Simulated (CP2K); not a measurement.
**ZrB in CP2K: convergence with rel cutoff ry**

Input of the first run (rel cutoff ry 20); the others differ in this setting and in those tied to it:

The input zrb_converge.inp:

```
&GLOBAL
  PROJECT zrb_converge
  RUN_TYPE ENERGY_FORCE
  PRINT_LEVEL LOW
&END GLOBAL
&FORCE_EVAL
  METHOD QS
  STRESS_TENSOR ANALYTICAL
  &DFT
    BASIS_SET_FILE_NAME BASIS_MOLOPT_UZH
    POTENTIAL_FILE_NAME POTENTIAL_UZH
    &MGRID
      CUTOFF 450
      REL_CUTOFF 20
      NGRIDS 4
    &END MGRID
    &QS
      METHOD GPW
      EPS_DEFAULT 1.0E-9
    &END QS
    &KPOINTS
      SCHEME MONKHORST-PACK 8 8 8
      GAMMA_CENTERED T
      SYMMETRY T
      SYMMETRY_BACKEND SPGLIB
    &END KPOINTS
    &SCF
      SCF_GUESS ATOMIC
      EPS_SCF 1.0E-6
      MAX_SCF 100
      ADDED_MOS 13
      CHOLESKY OFF
      EPS_EIGVAL 1.0E-7
      &DIAGONALIZATION ON
        ALGORITHM STANDARD
      &END DIAGONALIZATION
      &MIXING ON
        METHOD BROYDEN_MIXING
        ALPHA 0.4
        BETA 1.5
        NBUFFER 8
      &END MIXING
      &SMEAR ON
        METHOD FERMI_DIRAC
        ELECTRONIC_TEMPERATURE [K] 580.226
      &END SMEAR
    &END SCF
    &XC
      &XC_FUNCTIONAL
        &GGA_X_PBE_SOL
        &END GGA_X_PBE_SOL
        &GGA_C_PBE_SOL
        &END GGA_C_PBE_SOL
      &END XC_FUNCTIONAL
    &END XC
    &PRINT
      &KPOINTS ON
      &END KPOINTS
      &MULLIKEN ON
      &END MULLIKEN
      &MO ON
        ENERGIES T
        OCCUPATION_NUMBERS T
        &EACH
          QS_SCF 0
        &END EACH
        ADD_LAST NUMERIC
      &END MO
    &END PRINT
  &END DFT
  &SUBSYS
    &CELL
      A 3.2880465325 0.0000000000 0.0000000000
      B 1.6440232663 2.8475318260 0.0000000000
      C 1.6440232663 0.9491772753 2.6846787517
      PERIODIC XYZ
    &END CELL
    &COORD
      Zr  0.0133823494 -0.0361161953 -0.0362055776
      B   3.2866967894 1.7965657288 1.3949778721
    &END COORD
    &KIND Zr
      BASIS_SET DZVP-MOLOPT-PBE-GTH-q12
      POTENTIAL GTH-PBE-q12
    &END KIND
    &KIND B
      BASIS_SET DZVP-MOLOPT-PBE-GTH-q3
      POTENTIAL GTH-PBE-q3
    &END KIND
    &PRINT
      &ATOMIC_COORDINATES ON
      &END ATOMIC_COORDINATES
      &CELL ON
      &END CELL
      &SYMMETRY ON
      &END SYMMETRY
    &END PRINT
  &END SUBSYS
  &PRINT
    &FORCES ON
    &END FORCES
    &STRESS_TENSOR ON
    &END STRESS_TENSOR
  &END PRINT
&END FORCE_EVAL
```

Potentials or basis: POTENTIAL_UZH Zr GTH-PBE-q12, B GTH-PBE-q3; DZVP-MOLOPT-PBE-GTH basis.

Run with:

```bash
$ OMP_NUM_THREADS=1 cp2k.psmp -i zrb_converge.inp -o zrb_converge.out
```

The cell isn't the ideal one: atoms moved at random, drawn with an rms of 0.1 Å.

Hardware: 1 thread of Arm Neoverse V1, with other jobs on the host.

| rel cutoff ry | energy less the tightest run, at zero smearing (meV/atom) | SCF cycles | CPU time (s) | peak memory (GiB) |
| --- | --- | --- | --- | --- |
| 20 | 0.12 | 11 | 80 | 0.3 |
| 30 | 0.02 | 11 | 82 | 0.3 |
| 40 | 0.00 | 11 | 83 | 0.3 |
| 50 | 0.00 | 11 | 87 | 0.3 |
| 60 | 0.00 | 11 | 94 | 0.3 |
| 80 | 0.00 | 11 | 100 | 0.3 |
| 100 | 0.00 | 11 | 110 | 0.3 |

Against the tightest run, the energy stays within 1 meV/atom from 20 on. The tightest run that finished is the yardstick and may itself not be fully converged.
